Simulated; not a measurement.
# CoTe2 (Pnnm): equation of state, part 3 of 4

How stiff is CoTe2 (Pnnm)? Energies and pressures are computed at volumes on both sides of the relaxed cell and fitted.

DFT PBE+U (U_eff = 3.3 eV on Co 3d), scalar-relativistic, plane waves, PAW.

## Step 4: Volume × 0.960

Contents of input.yaml:

```yaml
crystal:
  lattice:
    - [5.3355102656, 0.0, 0.0]
    - [0.0, 6.4190295299, 0.0]
    - [0.0, 0.0, 3.9816882357]
  atoms:
    - { symbol: Co, position: [0.0, 0.0, 0.0], spin: 1.52 }
    - { symbol: Co, position: [0.5, 0.5, 0.5], spin: 1.52 }
    - { symbol: Te, position: [0.2146562138, 0.368356739, 0.0] }
    - { symbol: Te, position: [0.2853437862, 0.868356739, 0.5] }
    - { symbol: Te, position: [0.7853437862, 0.631643261, 0.0] }
    - { symbol: Te, position: [0.7146562138, 0.131643261, 0.5] }
basis:
  ecutwfc: 300
  ecutrho_ratio: 4
kpoints:
  mp_grid: { grid: [4, 4, 4] }
hamiltonian:
  xc: pbe
  hubbard:
    sites:
      - { species: Co, l: d, u_eff: 3.3, starting_ns: start.occupation_matrices }
    ns_hold: { iters: 6 }
scf:
  occupations: { method: gaussian, width: 0.05 }
  lower_state_search: "off"
output:
  forces: true
  stress: true
  eigenvalues: true
  populations: true
magnetization:
  spin_polarized: true
relax:
  f_tol: 0.01
  max_steps: 40
  cell: { stress_tol: 0.1, fix: [volume] }
```

start.occupation_matrices holds the open shells' occupation matrices from the neighbouring geometry.

Launch:

```bash
> dft run input.yaml --threads 4 --pin off --max-ram 10240MiB --backend cpu --events-out ev --progress --plain --runs-dir out
```

What it wrote:

```text
Warning: basis.ecutwfc = 300 eV is below the records' recommended 420 eV, and the density's cutoff is lower with it unless basis.ecutrho_ratio is high enough to keep the records' density cutoff: compare with a run at a higher cutoff
Warning: basis.ecutrho_ratio = 4 (ecutrho = 1200 eV) is below the records' recommended 1680 eV
Warning: RAYON_NUM_THREADS=4 ignored (pool sized by the plan → 4); use --threads N
Co: projections on atomic orbitals take those of the free atom [Ne] 3s2 3p6 3d7 4s2, of charge +0.00 (hamiltonian.pseudopotentials.projection_atoms); the dataset's partial waves leave at most 1.4e-6 of an orbital's norm unspanned inside its sphere
Te: projections on atomic orbitals take those of the free atom [Kr] 4d10 5s2 5p4, of charge +0.00 (hamiltonian.pseudopotentials.projection_atoms); the dataset's partial waves leave at most 7.8e-6 of an orbital's norm unspanned inside its sphere
hamiltonian.hubbard.sites[].starting_ns: atoms 0, 1 take their starting occupation matrices from start.occupation_matrices, whose run converged (SHA-256 )
Engine: dft, aarch64-unknown-linux-gnu
Pseudopotentials: kind: paw
Pseudopotential: Co, paw, valence charge 17, recommended cutoff 420 eV (normal), Co.paw
Pseudopotential: Te, paw, valence charge 16, recommended cutoff 420 eV (normal), Te.paw
Functional definition: PBE
  parameter kappa = 0.804
  parameter beta = 0.06672455060314922
  exchange = pbe_x(kappa = kappa, mu = beta*pi^2/3)
  correlation = pbe_c(beta = beta)
Crystal: 6 atoms, lattice volume = 136.368 Å³
Basis set: ecut = 300 eV, 1611 PW (Γ), exchange–correlation on 64×80×48 points (8 copies of the dense FFT grid, shifted against one another)
Bands: 61, of which v1, the nominal top of the filled ones, is band 49 counted from 1 (48 counted from 0)
Symmetry: 8 space group operations
Space group: Pnnm (ITA 58), of the structure as read, at distance tolerance 5.1e-5 Å
Magnetic group: BNS 58.393 (UNI 491), of the structure as read, at distance tolerance 5.1e-5 Å
k-points: 27 of 64
Non-local potential: Co, projectors of the file, l = 0: 3, l = 1: 2, l = 2: 3, l = 3: 1
Non-local potential: Te, projectors of the file, l = 0: 2, l = 1: 2, l = 2: 2, l = 3: 2
PAW form: soft (Blöchl's): semilocal exchange-correlation on the pseudo side does not see the compensation charge
PAW one-centre angular grid: Co, 590 points (default); XC on 64 Gauss nodes
PAW one-centre angular grid: Te, 590 points (default); XC on 64 Gauss nodes
Initial density: superposition of atomic densities (chi_scale 0.1, normalization cell)
Starting moments: Σ|m| = 3.04 μB on 2 of 6 sites
Initial wavefunctions: pseudopotential atomic-orbital guess
Functional: x = pbe(κ = 0.804, μ = 0.2195149727645171), c = pbe(β = 0.06672455060314922)
SCF iter   1: F=—  HF=-38173.152217 eV  |F-HF|=—  |Δ(HF+E_count)|=         —  Δρ=1.34e-1 (↑5.63e-2 ↓1.34e-1)  dr2=5.25e1  dr2_m=2.01e0  M=1.419 μB ∫|m|=1.582 μB  β_m=0.30  ethr=3.10e-3  ⟨swp⟩=6.5  Hψ=11957  notcnv=0  defer=10
preconditioner: auto → Kerker (q_TF=auto, 2.582 Å⁻¹)  [metal: Δε(μ)=0.048 eV  Ē_g=9.428 eV  σ=0.050 eV  W_gap=0.45  n_scr=42 (ndim 8)  ℏωp=20.6 eV  f_vac=0.000  D(μ)=3.32/eV (n_scr^D=20)]
spin=Collinear: Kerker preconditioning applied to the charge; magnetization (m = ρ↑ − ρ↓) channel mixes plain (no charge-response kernel on spin).
SCF iter   2: F=—  HF=-38169.323289 eV  |F-HF|=—  |Δ(HF+E_count)|=    3.83e0  Δρ=4.68e-2 (↑3.27e-2 ↓4.68e-2)  dr2=3.34e0  dr2_m=2.05e-1  M=2.000 μB ∫|m|=2.863 μB  β_m=1.00  ethr=3.10e-3  ⟨swp⟩=3.0  Hψ=7080  notcnv=0  defer=331
SCF iter   3: F=—  HF=-38168.713355 eV  |F-HF|=—  |Δ(HF+E_count)|=   6.10e-1  Δρ=1.78e-2 (↑1.65e-2 ↓1.78e-2)  dr2=2.27e0  dr2_m=9.97e-3  M=2.001 μB ∫|m|=2.994 μB  β_m=1.00  ethr=3.10e-3  ⟨swp⟩=2.0  Hψ=4838  notcnv=0  defer=340
SCF iter   4: F=—  HF=-38168.107860 eV  |F-HF|=—  |Δ(HF+E_count)|=   6.05e-1  Δρ=7.87e-3 (↑7.87e-3 ↓5.32e-3)  dr2=6.11e-2  dr2_m=4.12e-2  M=2.000 μB ∫|m|=3.288 μB  β_m=1.00  ethr=2.32e-3  ⟨swp⟩=2.2  Hψ=5855  notcnv=0  defer=340
SCF iter   5: F=—  HF=-38168.160207 eV  |F-HF|=—  |Δ(HF+E_count)|=   5.23e-2  Δρ=9.13e-3 (↑6.24e-3 ↓9.13e-3)  dr2=2.72e-1  dr2_m=3.43e-3  M=2.000 μB ∫|m|=3.410 μB  β_m=1.00  ethr=6.24e-5  ⟨swp⟩=2.2  Hψ=6718  notcnv=0  defer=339
SCF iter   6: F=—  HF=-38168.170981 eV  |F-HF|=—  |Δ(HF+E_count)|=   1.08e-2  Δρ=3.57e-3 (↑3.57e-3 ↓3.49e-3)  dr2=5.48e-2  dr2_m=1.01e-4  M=2.000 μB ∫|m|=3.406 μB  β_m=0.30  ethr=6.24e-5  ⟨swp⟩=2.0  Hψ=5910  notcnv=0  defer=339
Mixer restart at iter 6: flushing history
spin-set hold released at iteration 6 (site moments contracting): the magnetisation degrees of freedom join the quasi-Newton model from the next iteration; the mixer history was flushed
SCF iter   7: F=—  HF=-38168.206452 eV  |F-HF|=—  |Δ(HF+E_count)|=   3.55e-2  Δρ=2.30e-3 (↑2.30e-3 ↓1.61e-3)  dr2=1.88e-2  dr2_m=3.35e-4  M=2.000 μB ∫|m|=3.434 μB  β_m=0.30  ethr=5.59e-5  ⟨swp⟩=1.5  Hψ=3618  notcnv=0  defer=339
Mixer restart at iter 7: flushing history
SCF iter   8: F=—  HF=-38168.242698 eV  |F-HF|=—  |Δ(HF+E_count)|=         —  Δρ=1.45e-3 (↑1.45e-3 ↓6.62e-4)  dr2=7.22e-3  dr2_m=2.87e-4  M=2.000 μB ∫|m|=3.456 μB  β_m=0.30  ethr=1.92e-5  ⟨swp⟩=2.0  Hψ=5766  notcnv=0  defer=339
SCF iter   9: F=—  HF=-38168.242964 eV  |F-HF|=—  |Δ(HF+E_count)|=   2.66e-4  Δρ=5.87e-4 (↑5.87e-4 ↓5.30e-4)  dr2=1.19e-3  dr2_m=2.47e-4  M=2.000 μB ∫|m|=3.465 μB  β_m=0.44  ethr=7.37e-6  ⟨swp⟩=1.5  Hψ=3075  notcnv=0  defer=339
SCF iter  10: F=—  HF=-38168.243575 eV  |F-HF|=—  |Δ(HF+E_count)|=   6.10e-4  Δρ=8.39e-4 (↑8.39e-4 ↓2.46e-4)  dr2=1.66e-3  dr2_m=1.70e-4  M=2.000 μB ∫|m|=3.475 μB  β_m=0.47  ethr=1.21e-6  ⟨swp⟩=2.0  Hψ=5579  notcnv=0  defer=339
SCF iter  11: F=—  HF=-38168.243819 eV  |F-HF|=—  |Δ(HF+E_count)|=   2.45e-4  Δρ=5.51e-4 (↑1.23e-4 ↓5.51e-4)  dr2=4.54e-4  dr2_m=6.96e-5  M=2.000 μB ∫|m|=3.492 μB  β_m=0.73  ethr=1.21e-6  ⟨swp⟩=2.0  Hψ=3713  notcnv=0  defer=339
SCF iter  12: F=—  HF=-38168.243897 eV  |F-HF|=—  |Δ(HF+E_count)|=   7.72e-5  Δρ=1.51e-4 (↑1.51e-4 ↓6.09e-5)  dr2=4.48e-5  dr2_m=3.31e-6  M=2.000 μB ∫|m|=3.501 μB  β_m=0.87  ethr=4.63e-7  ⟨swp⟩=2.0  Hψ=3694  notcnv=0  defer=339
SCF iter  13: F=—  HF=-38168.243919 eV  |F-HF|=—  |Δ(HF+E_count)|=   2.22e-5  Δρ=8.85e-5 (↑8.85e-5 ↓6.85e-5)  dr2=2.52e-5  dr2_m=1.64e-7  M=2.000 μB ∫|m|=3.503 μB  β_m=0.93  ethr=4.57e-8  ⟨swp⟩=1.0  Hψ=2996  notcnv=0  defer=339
SCF iter  14: F=—  HF=-38168.243918 eV  |F-HF|=—  |Δ(HF+E_count)|=   1.33e-6  Δρ=8.66e-6 (↑6.23e-6 ↓8.66e-6)  dr2=4.92e-7  dr2_m=1.36e-8  M=2.000 μB ∫|m|=3.503 μB  β_m=0.97  ethr=2.57e-8  ⟨swp⟩=2.0  Hψ=3367  notcnv=0  defer=339
SCF iter  15: F=—  HF=-38168.243918 eV  |F-HF|=—  |Δ(HF+E_count)|=   2.80e-7  Δρ=6.20e-6 (↑6.20e-6 ↓4.67e-6)  dr2=1.17e-7  dr2_m=5.33e-9  M=2.000 μB ∫|m|=3.503 μB  β_m=0.98  ethr=5.02e-10  ⟨swp⟩=3.0  Hψ=5654  notcnv=0  defer=339
SCF iter  16: F=-38168.243918 eV  HF=-38168.243918 eV  |F-HF|=2.70e-8  |Δ(HF+E_count)|=   6.28e-8  Δρ=3.24e-6 (↑3.14e-6 ↓3.24e-6)  dr2=3.73e-8  dr2_m=9.54e-10  M=2.000 μB ∫|m|=3.503 μB  ethr=1.02e-10  ⟨swp⟩=10.8  Hψ=13589  notcnv=0
SCF 1 converged in 16 iterations: F = -38168.243918 eV  dr2 = 3.73e-8
relax step   1: F+E_penalty+E_count = -38168.24391784 eV  Δ(F+E_penalty+E_count) = +0.000e0 eV  max|allowed force component| = 4.617e-2 eV/Å  Δτ_max = 0.0000 Å  P = +2.647 GPa  Ω = 136.368 Å³  fix = [volume]  reactions: volume +2.647 GPa  (16 SCF iters, dr2 threshold 1.00e-7 eV, accepted)
[... 23 lines left out ...]
relax step   2: F+E_penalty+E_count = -38168.24132521 eV  Δ(F+E_penalty+E_count) = +2.593e-3 eV  max|allowed force component| = 8.382e-2 eV/Å  Δτ_max = 0.0163 Å  P = +2.369 GPa  Ω = 136.368 Å³  energy of the carried Pulay correction = -1.026e-14 eV  fix = [volume]  (14 SCF iters, dr2 threshold 1.33e-7 eV, rejected (line search))
[... 24 lines left out ...]
relax step   3: F+E_penalty+E_count = -38168.24463434 eV  Δ(F+E_penalty+E_count) = -7.165e-4 eV  max|allowed force component| = 8.254e-3 eV/Å  Δτ_max = 0.0064 Å  P = +2.545 GPa  Ω = 136.368 Å³  energy of the carried Pulay correction = +2.872e-14 eV  fix = [volume]  reactions: volume +2.545 GPa  (19 SCF iters, accepted)
[... 19 lines left out ...]
relax step   4: F+E_penalty+E_count = -38168.24506972 eV  Δ(F+E_penalty+E_count) = -4.354e-4 eV  max|allowed force component| = 8.125e-3 eV/Å  Δτ_max = 0.0000 Å  P = +2.551 GPa  Ω = 136.368 Å³  fix = [volume]  reactions: volume +2.551 GPa  stress off target by 8.02e-2 GPa on what of the cell is left free  SCF on the basis re-selected at this cell (its energy is not comparable with the rows above)  (12 SCF iters)
basis re-selected at this cell: Δ(F+E_penalty+E_count) = -4.354e-4 eV, ΔP = +0.006 GPa vs the last step (what re-selecting the basis moved, of the pressure what is left beyond the Pulay correction that the steps carried, after the strain that the cell walked since its last selection, with what the two solves' SCF thresholds leave and, on support functions, any second-order correction that the steps lacked; it is no measure of the basis error at this ecutwfc). This SCF's stress stands 8.02e-2 GPa from its target on what of the cell is left free (relax.cell.stress_tol is 1.00e-1 GPa) and its largest allowed force component is 8.13e-3 eV/Å (relax.f_tol is 1.00e-2 eV/Å): within both
SCF converged after 12 iterations
Magnetization: 2.0002 μB (50.0001 up, 47.9999 down)
Absolute magnetization: 3.5040 μB (∫|ρ↑−ρ↓|, with the PAW one-centre terms)
Spin contamination: 0.5389 ħ² per cell (⟨S²⟩ above its minimum at these occupations)
Per-site moments (μB) at R_I (Å): [(1.3497045185849386, 1.0823117825126602), (1.3497045185849388, 1.0823117825126602), (-0.09239368772479187, 1.0823117825126602), (-0.09239368772479173, 1.0823117825126602), (-0.09239368772479188, 1.0823117825126607), (-0.0923936877247917, 1.0823117825126602)]
Free energy (F): -38168.245070 eV
Harris-Foulkes:  -38168.245070 eV  (|F-HF|=1.46e-11)
Internal energy: -38168.241984 eV  (E = F + TS)
E sigma→0 (E₀):  -38168.243527 eV
Entropy (-TS):   -0.003086 eV (-0.514 meV/atom)
Fermi energy:    12.203730 eV
--- Per-component energies (eV) ---
  E_band       = -1544.621523
  E_kinetic    = 1634.980309
  E_local      = -11927.947309  (includes V_loc(G=0)·N_el)
  E_nonlocal   = -285.495620
  E_hartree    = 6224.913002
  E_xc         = -813.453788
  E_vxc        = -824.744262  (∫ρ·V_xc dr)
  E_hubbard    = 2.774766  (on-site DFT+U / exact-exchange correction)
  E_vhub       = -20.779924  (the Hubbard potential's part of the band-sum identity)
  E_paw        = -21717.570736  (= ΣΔE_a)
  E_vpaw       = -2570.444893  (= ΣTr[D̂ρ^β])
  E_aug_tail   = -0.016633  (compensation charges beyond the density's cutoff)
  E_ewald      = -11286.425975
  E_smearing   = -0.003086  (= −TS)
  E_closure    = -0.000000  (closes the sum)
  Σ components = -38168.245070   (vs F -38168.245070, Δ=0.00e0)
--- Specified on-site occupations, and those of the state reported ---
  electrons in the specified blocks: 15.9309 specified, 15.9572 found
  site 0 (l=d) ↓: largest change of an orbital's occupation 0.0193; electrons 3.2878 specified, 3.3113 found; spectral distance 0.0218
  site 1 (l=d) ↓: largest change of an orbital's occupation 0.0193; electrons 3.2878 specified, 3.3113 found; spectral distance 0.0218
  site 1 (l=d) ↑: largest change of an orbital's occupation 0.0044; electrons 4.6777 specified, 4.6674 found; spectral distance 0.0053
  site 0 (l=d) ↑: largest change of an orbital's occupation 0.0044; electrons 4.6777 specified, 4.6674 found; spectral distance 0.0053
--- Forces (eV/Å), atoms counted from 1 ---
  atom   1  Co     0.00000000     0.00000000     0.00000000
  atom   2  Co     0.00000000     0.00000000     0.00000000
  atom   3  Te    -0.00812513     0.00119357     0.00000000
  atom   4  Te     0.00812513     0.00119357     0.00000000
  atom   5  Te     0.00812513    -0.00119357     0.00000000
  atom   6  Te    -0.00812513    -0.00119357     0.00000000
  max |Σ_I F_I| component: 3.47e-18 eV/Å
--- Stress (GPa, compression-positive) ---
        2.630707       0.000000       0.000000
        0.000000       2.530594       0.000000
        0.000000       0.000000       2.490276
  P = ⅓ Tr σ = 2.5505 GPa (25.505 kbar)
--- Band table (eV; the first three rows and the last of 54) ---
  k-point 0 ↑: bands = ["-82.6587", "-82.6506", "-46.0461", "-46.0437", "-45.9950", "-45.9936", "-45.9615", "-45.9610", "-25.0901", "-25.0877", "-25.0188", "-25.0133", "-24.9931", "-24.9911", "-24.9911", "-24.9885", "-24.9862", "-24.9819", "-24.9606", "-24.9578", "-24.8638", "-24.8616", "-24.8598", "-24.8597", "-24.8556", "-24.8529", "-24.8513", "-24.8499", "-1.4445", "0.5976", "1.5217", "2.0861", "6.0036", "7.0349", "7.7189", "8.2705", "8.3011", "8.4480", "8.7322", "9.2750", "9.4333", "9.4628", "9.5666", "9.5842", "9.6927", "9.7600", "9.8636", "10.8571", "11.9612", "13.5595", "13.7417", "13.7513", "14.0150", "15.2003", "15.5581", "16.6741", "17.5381", "17.7760", "17.7874", "18.9944", "19.2171"]
[... 3 lines left out ...]
Occupation matrices written to <dir>
--- Relaxed structure (3 steps of the walk, 2 accepted, 1 SCFs on fresh bases) ---
  F+E_penalty+E_count = -38168.24506972 eV   max|allowed force component| = 8.125e-3 eV/Å   (the final SCF, on the basis selected at the relaxed cell)
  cell:  # Å, volume = 136.3680 Å³
    - [5.337443920826031, 0.0, 0.0]
    - [0.0, 6.4169007933630136, 0.0]
    - [0.0, 0.0, 3.9815661480982367]
  atoms:
    - { symbol: Co, position: [0.0, 0.0, 0.0] }
    - { symbol: Co, position: [0.5, 0.49999999999999994, 0.49999999999999994] }
    - { symbol: Te, position: [0.21537803329569538, 0.36755244664312553, 0.0] }
    - { symbol: Te, position: [0.2846219667043046, 0.8675524466431254, 0.49999999999999994] }
    - { symbol: Te, position: [0.7846219667043046, 0.6324475533568743, 0.0] }
    - { symbol: Te, position: [0.7153780332956954, 0.13244755335687444, 0.49999999999999994] }
--- Löwdin populations: 6 sites ---
  site symbol       q [e]    m [muB]
     0     Co     16.6404     1.3565
     1     Co     16.6404     1.3565
     2     Te     16.0375    -0.1723
     3     Te     16.0375    -0.1723
     4     Te     16.0375    -0.1723
     5     Te     16.0375    -0.1723
  spilling = 0.005808 (of n_electrons = 98.000000)
```

Run time: 28 s. Hardware: 4 threads of Arm Neoverse V2, shared host; peak memory 0.65 GiB.

Relaxation path:

| step | energy from step 1 (meV/atom) | largest force component (eV/Å) | pressure (GPa) | volume (Å³/atom) |
| --- | --- | --- | --- | --- |
| 1 | 0.0 | 0.046 | 2.65 | 22.728 |
| 2 | 0.4 | 0.084 | 2.37 | 22.728 |
| 3 | -0.1 | 0.008 | 2.54 | 22.728 |
| 4 | -0.2 | 0.008 | 2.55 | 22.728 |

Step 1 is the start. Step 2 was tried and not accepted. Step 4 repeats the geometry before it on a plane-wave basis chosen anew for the final cell, which shifts the energy by -0.1 meV/atom.

This gives: volume 22.728 Å³/atom, pressure 2.55 GPa, no gap, moments in the atoms' spheres Co 1.35; Te -0.09 μB.

(Continued in part 4 of 4.)
